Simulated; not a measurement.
GdSi2Ru2:

```
Gd Ru Si
1.0
    -2.08809    2.08809    4.80359
     2.08809   -2.08809    4.80359
     2.08809    2.08809   -4.80359
Gd Ru Si
1 2 2
Cartesian
  0.0000 0.0000 0.0000
  0.0000 2.0881 2.4018
  2.0881 0.0000 2.4018
  0.0000 0.0000 6.0861
  0.0000 0.0000 3.5210
```

The cell is a database's computed one.

- Program: an electronic-structure code
- Task: relaxation of cell and atoms
- Functional: PBEsol
- Potentials or basis: built-in PAW
- Cutoff: 420 eV (not typed: the program's choice for these potentials)
- k mesh: 9 × 9 × 9
- Occupations: fermi-dirac, width 0.05 eV
- Spin: collinear spin, ferromagnetic start
- Starting moments: [7.0, 1.0, 1.0, 0.0, 0.0] μB

At the start: volume 16.76 Å³/atom.

How do energy, volume and symmetry change on relaxing?

It ends after 6 steps and the volume is 16.42 Å³/atom (-2.0 %); space group I4/mmm (No. 139, to 0.05 Å); moment 7.09 μB per cell.

Step by step:
| step | energy change (eV) | largest force (eV/Å) | volume (Å³) |
| --- | --- | --- | --- |
| 1 | 0.0000 | 0.0339 | 83.78 |
| 2 | -0.0156 | 0.0317 | 81.52 |
| 3 | -0.0178 | 0.0185 | 82.11 |
| 4 | -0.0178 | 0.0023 | 82.12 |
| 5 | -0.0178 | 0.0004 | 82.09 |
| 6 | -0.0174 | 0.0004 | 82.09 |

Final structure:
```cif
data_structure
_symmetry_space_group_name_H-M 'P 1'
_symmetry_Int_Tables_number 1
_cell_length_a 5.6069
_cell_length_b 5.6069
_cell_length_c 5.6069
_cell_angle_alpha 136.626
_cell_angle_beta 136.626
_cell_angle_gamma 63.014
_cell_volume 82.09
loop_
_atom_site_label
_atom_site_type_symbol
_atom_site_fract_x
_atom_site_fract_y
_atom_site_fract_z
_atom_site_occupancy
Gd1 Gd 0.00000 0.00000 0.00000 1
Ru1 Ru 0.75000 0.25000 0.50000 1
Ru2 Ru 0.25000 0.75000 0.50000 1
Si1 Si 0.63193 0.63193 0.00000 1
Si2 Si 0.36807 0.36807 0.00000 1
```

Caveat: the plane-wave basis is chosen anew once the cell has moved, so the energies of steps on either side of that aren't comparable; without U or exact exchange the f levels are misplaced, which can shift volumes; the PAW data sets come from PBE, with cores solved anew for the run's functional, which leaves a small shift of forces and pressure.

A run of the PBEsol cell relaxation behind this (5 atoms in its input) needed 5.6 min of wall time on one thread of Intel Xeon at 2.3 GHz, with a peak memory of 0.74 GiB. Launch command: `dft run input.yaml --threads 1 --pin off --max-ram 3584MiB --backend cpu --events-out ev --progress --plain --runs-dir out`. The host was shared, so the time is rough. The program was a development build.
